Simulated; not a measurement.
# SnPt (P6_3/mmc)

Method: DFT PBE, scalar-relativistic, plane waves, PAW.

Cutoff 420 eV; k points 12×12×8 on the computed 4-atom cell (Γ-centred); Gaussian smearing, width 0.10 eV; no spin polarisation.

The structure is relaxed at this level of theory with its symmetry kept. Whether it is the stable form of this composition wasn't checked.

```cif
data_structure
_symmetry_space_group_name_H-M 'P 1'
_symmetry_Int_Tables_number 1
_cell_length_a 4.1849
_cell_length_b 4.1849
_cell_length_c 5.5101
_cell_angle_alpha 90.000
_cell_angle_beta 90.000
_cell_angle_gamma 120.000
_cell_volume 83.57
loop_
_atom_site_label
_atom_site_type_symbol
_atom_site_fract_x
_atom_site_fract_y
_atom_site_fract_z
_atom_site_occupancy
Sn1 Sn 0.33333 0.66667 0.25000 1
Sn2 Sn 0.66667 0.33333 0.75000 1
Pt1 Pt 0.00000 0.00000 0.00000 1
Pt2 Pt 0.00000 0.00000 0.50000 1
```

Task: Formation energy from the elements' standard states (uncorrected)?

Result: -0.564 eV/atom.

Task: Density of states at the Fermi level?

Result: 1.53 states/eV per cell.

Task: Löwdin character within 0.5 eV of the Fermi level?

Result: Sn 5p 49 %, Pt 5d 32 %, Sn 5s 10 %.

Task: Bader charges (e)?

Result: Sn (2 in the cell) 0.87, Pt (2 in the cell) -0.87.

Spin-orbit coupling is left out, which matters for the bands of heavy elements.

Run times: 3 timed runs behind this took 4.2 to 89 s of wall time each, on one thread (processor not recorded). Among them: PBE single point, 89 s. The program was a development build.
